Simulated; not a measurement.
Crystal: Mg5Se.

```
CELL_PARAMETERS angstrom
5.42047 -1.72051 0.00000
5.42047 1.72051 0.00000
-2.39049 0.00000 7.55143
ATOMIC_POSITIONS crystal
Se 0.58323 0.58323 0.70353
Mg 0.27959 0.27959 0.67299
Mg 0.95013 0.95013 0.45440
Mg 0.65687 0.65687 0.29167
Mg 0.33964 0.33964 0.10467
Mg 0.02386 0.02386 0.93941
```

The cell comes from a database or a generator and needn't be the stable form of this composition.

Base run:

```yaml
Program: an electronic-structure code
Functional: PBEsol
Potentials_or_basis: built-in PAW
Cutoff: "420 eV (not typed: the program's choice for these potentials)"
k_mesh: 8 × 8 × 4
Occupations: fermi-dirac, width 0.05 eV
Spin: no spin polarisation
```

Its results: band gap on the k mesh none (metal or under the smearing width); pressure -1.0 GPa; largest force 0.112 eV/Å.

Question: The run is repeated on the same cell with these changes: functional from PBEsol to PBE. What comes out?

Answer: Band gap on the k mesh none (metal or under the smearing width); pressure 0.0 GPa; largest force 0.054 eV/Å.

PBE binds less tightly than PBEsol, so the same cell stands under more pressure.

Caveats: the PAW data sets come from PBE, with cores solved anew for the run's functional, which leaves a small shift of forces and pressure (some runs).

Wall time of the runs with 6 atoms in the input: PBEsol single point, 32 s on one thread of Intel Xeon at 2.3 GHz; PBE band structure, 41 s on 2 threads of AMD EPYC 7R43 (Zen 3). This isn't a like-for-like benchmark. The hosts were shared, and the program was a development build.
